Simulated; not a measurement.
The system is LaSb.

```
CELL_PARAMETERS angstrom
0.00000 3.24500 3.24500
3.24500 0.00000 3.24500
3.24500 3.24500 0.00000
ATOMIC_POSITIONS crystal
La 0.00000 0.00000 0.00000
Sb 0.50000 0.50000 0.50000
```

Base run:

```yaml
Program: an electronic-structure code
Functional: HSE06
Potentials_or_basis: all-electron PAW datasets made for the crystal
Cutoff: 290 eV (chosen from the basis error)
k_mesh: 6 × 6 × 6
Occupations: fermi-dirac, width 0.05 eV
Spin: no spin polarisation
```

Its results: band gap on the k mesh none (metal or under the smearing width); pressure 1.2 GPa.

Task: The run is repeated on the same cell with these changes: functional from HSE06 to PBEsol; cutoff from 290 eV (chosen from the basis error) to 260 eV (chosen from the basis error). What comes out?

Result: Band gap on the k mesh none (metal or under the smearing width); pressure -0.9 GPa.

Caveats: the k mesh is thin for a metal, which can move the energy by tens of meV per atom; the program warned that the printed levels may be off, so bands, gaps and densities of states are rough (some runs).

Wall-clock times with 2 atoms in the input: PBEsol single point, 5.5 s; HSE06 single point, 6.1 min. They ran on 2 threads of AMD EPYC 7R43 (Zen 3). Each time covers all that its run computed. The hosts were shared with other jobs. The program was a development build.
